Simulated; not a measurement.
SnSb (Stistaite):

```
CELL_PARAMETERS angstrom
2.15341 1.24327 3.57375
-2.15341 1.24327 3.57375
0.00000 -2.48655 3.57375
ATOMIC_POSITIONS crystal
Sb 0.50000 0.50000 0.50000
Sn 0.00000 0.00000 0.00000
```

```yaml
Program: an electronic-structure code
Task: relaxation of cell and atoms
Functional: RPBE
Dispersion: D3(BJ)
Potentials_or_basis: built-in PAW
Cutoff: "420 eV (not typed: the program's choice for these potentials)"
k_mesh: 8 × 8 × 8
Occupations: fermi-dirac, width 0.05 eV
Spin: no spin polarisation
```

At the start: volume 28.70 Å³/atom.

Q: Where does the relaxation end?

A: It ends after 6 steps and the volume is 23.28 Å³/atom (-18.9 %); space group Fm-3m (No. 225, to 0.05 Å).

Step by step:
```
step  energy change (eV)  largest force (eV/Å)  volume (Å³)
   1              0.0000                0.0000        57.41
   2             -0.4928                0.0000        49.74
   3             -0.5370                0.0000        44.93
   4             -0.5564                0.0000        46.77
   5             -0.5567                0.0000        46.57
   6             -0.5540                0.0000        46.57
```

Final structure:
```cif
data_structure
_symmetry_space_group_name_H-M 'P 1'
_symmetry_Int_Tables_number 1
_cell_length_a 4.0403
_cell_length_b 4.0403
_cell_length_c 4.0403
_cell_angle_alpha 59.936
_cell_angle_beta 59.936
_cell_angle_gamma 59.936
_cell_volume 46.57
loop_
_atom_site_label
_atom_site_type_symbol
_atom_site_fract_x
_atom_site_fract_y
_atom_site_fract_z
_atom_site_occupancy
Sb1 Sb 0.50000 0.50000 0.50000 1
Sn1 Sn 0.00000 0.00000 0.00000 1
```

Caveat: the volume moved by over 15 %; the plane-wave basis is chosen anew once the cell has moved, so the energies of steps on either side of that aren't comparable; the volume moved by -19 % from the deposited cell, more than functionals usually miss; pairwise dispersion overbinds metals, which lowers pressure and volume; the PAW data sets come from PBE, with cores solved anew for the run's functional, which leaves a small shift of forces and pressure.

Time and hardware: the RPBE+D3(BJ) cell relaxation behind this (2 atoms in its input) took 14 s (wall time) on 2 threads of Intel Xeon at 2.7 GHz, with a peak memory of 0.44 GiB. Command: `dft run input.yaml --threads 2 --pin off --max-ram 5632MiB --backend cpu --events-out ev --progress --plain --runs-dir out`. The host was shared with other jobs. The program was a development build.
